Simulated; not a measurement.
MoW: equation of state with r2SCAN

MoW:

```xyz
2
Lattice="1.5793 -2.2343 0.0000 1.5793 2.2343 0.0000 0.0000 0.0000 4.4866" Properties=species:S:1:pos:R:3 pbc="T T T"
W     1.5793    0.0000    2.2433
Mo    0.0000    0.0000    0.0000
```

The cell comes from a database or a generator and needn't be the stable form of this composition.

```
Program             : unnamed code
Task                : equation of state
Functional          : r2SCAN
Potentials or basis : built-in PAW
Cutoff              : 500 eV
Density cutoff      : 2000 eV
k mesh              : 10 × 10 × 6
Occupations         : fermi-dirac, width 0.05 eV
Spin                : no spin polarisation
```

The equilibrium volume is 15.79 Å³/atom, the bulk modulus at fixed shape and positions is 294 GPa and the pressure derivative of the bulk modulus is 4.1.

Energy against volume, from the lowest point:
| volume (Å³/atom) | energy (meV/atom) |
| --- | --- |
| 14.881 | 53.13 |
| 15.198 | 21.75 |
| 15.515 | 4.50 |
| 15.831 | 0.00 |
| 16.148 | 7.00 |
| 16.465 | 24.38 |
| 16.781 | 51.14 |

All runs of the series together: 28 s on 2 threads of AMD EPYC 7R43 64-Core Processor (Zen 3), on a shared host.

Caveat: the cell was scaled at fixed shape and fractional positions, which overstates the stiffness of a crystal with free parameters, most of all of layers and chains; the PAW data sets were made with another functional, which shifts forces and pressure a little. Spin-orbit coupling is left out, which matters for the levels of W.
